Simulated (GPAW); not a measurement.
A run of GPAW 26.7.0 is set up as follows.

run.py

```python
from ase import Atoms
from ase.calculators.mixing import SumCalculator
from ase.filters import FrechetCellFilter
from ase.io import write
from ase.optimize import BFGS
from dftd4.ase import DFTD4
from gpaw import GPAW, PW, setup_paths

setup_paths.insert(0, '.')

atoms = Atoms(['W', 'Mo'],
              cell=[[1.5792827, -2.23429939, 0.0],
                    [1.5792827, 2.23429939, 0.0],
                    [0.0, 0.0, 4.48659404]],
              scaled_positions=[[0.5, 0.5, 0.5],
                                [0.0, 0.0, 0.0]],
              pbc=True)

calc = GPAW(mode=PW(600),
            xc='PBEsol',
            kpts={'size': (8, 8, 5), 'gamma': True},
            occupations={'name': 'fermi-dirac', 'width': 0.05},
            nbands=27,
            convergence={'density': 1e-05, 'forces': 0.0001},
            maxiter=150,
            txt='gpaw.txt')
atoms.calc = SumCalculator([calc, DFTD4(method='pbesol')])
opt = BFGS(FrechetCellFilter(atoms), trajectory='relax.traj', logfile='-')
done = opt.run(fmax=0.02, steps=60)
calc.write('gs.gpw')
write('result.traj', atoms)
print('Converged:', done)
print('Cell:', atoms.cell.cellpar().round(4))
print('Volume:', round(atoms.get_volume(), 4))
print(atoms.get_scaled_positions().round(5))
```

Potentials or basis: PAW data sets generated in the run's folder for this functional, pw.

Command:

```sh
$ gpaw-setup -f PBEsol Mo W
$ OMP_NUM_THREADS=1 python run.py
```

Problem. Predict the relaxed cell.

Solution. a = 2.719 Å, b = 2.719 Å, c = 4.400 Å, α = 90.00°, β = 90.00°, γ = 109.70°.

Problem. What does it give for the band gap on the k mesh?

Solution. None (metal or under the smearing width).

Problem. Predict the dispersion energy per atom.

Solution. -0.404 eV.

Problem. Predict the relaxed volume.

Solution. 15.31 Å³/atom.

The path:
```csv
step,energy change (eV),largest force (eV/Å),pressure (GPa),volume (Å³)
1,0.0000,0.0000,-9.54,31.66
2,-0.0270,0.0000,-3.89,31.03
3,-0.0325,0.0000,0.28,30.60
4,-0.0328,0.0000,0.24,30.60
5,-0.0334,0.0000,0.02,30.63
```

Caveat: the real-space grid changes only in steps as the cell moves; pairwise dispersion overbinds metals, which lowers pressure and volume. Spin-orbit coupling is left out, which matters for the levels of W.

Cost: the PBEsol+D4 cell relaxation behind this (2 atoms in its input) took 60 s on one thread of AMD EPYC 9R45 (Zen 5). The host was shared with other jobs.
